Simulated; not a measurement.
FeS at several levels of theory

One geometry, relaxed with PBE, and single points on it; plane waves with PAW potentials, scalar-relativistic unless the row names spin-orbit coupling. No spin polarisation. Meshes are on the primitive cell of 4 atoms. Gaps are the least over mesh and band path; pressure is positive in compression. Smearing is Gaussian, 0.10 eV.

```
CELL_PARAMETERS angstrom
3.33010 0.00000 0.00000
-1.66505 2.88395 0.00000
0.00000 0.00000 5.09086
ATOMIC_POSITIONS crystal
Fe 0.00000 0.00000 0.00000
Fe 0.00000 0.00000 0.50000
S 0.33333 0.66667 0.25000
S 0.66667 0.33333 0.75000
```

```
level cutoff (eV) k mesh gap (eV) pressure (GPa) rough cost with bands (core-min)
  PBE          420  15×15×8         0             0.0                               0.9
```

What does LDA give on the same cell?

| level | cutoff (eV) | k mesh | gap (eV) | pressure (GPa) | rough cost with bands (core-min) |
| --- | --- | --- | --- | --- | --- |
| LDA | 420 | 15×15×8 | 0 | -13.2 | 0.9 |

Spin polarisation was left out, and a magnetic state may lie lower.

Hardware used for the timed runs behind this: one thread of Arm Neoverse V2. The hosts were shared with other jobs. The program was a development build.
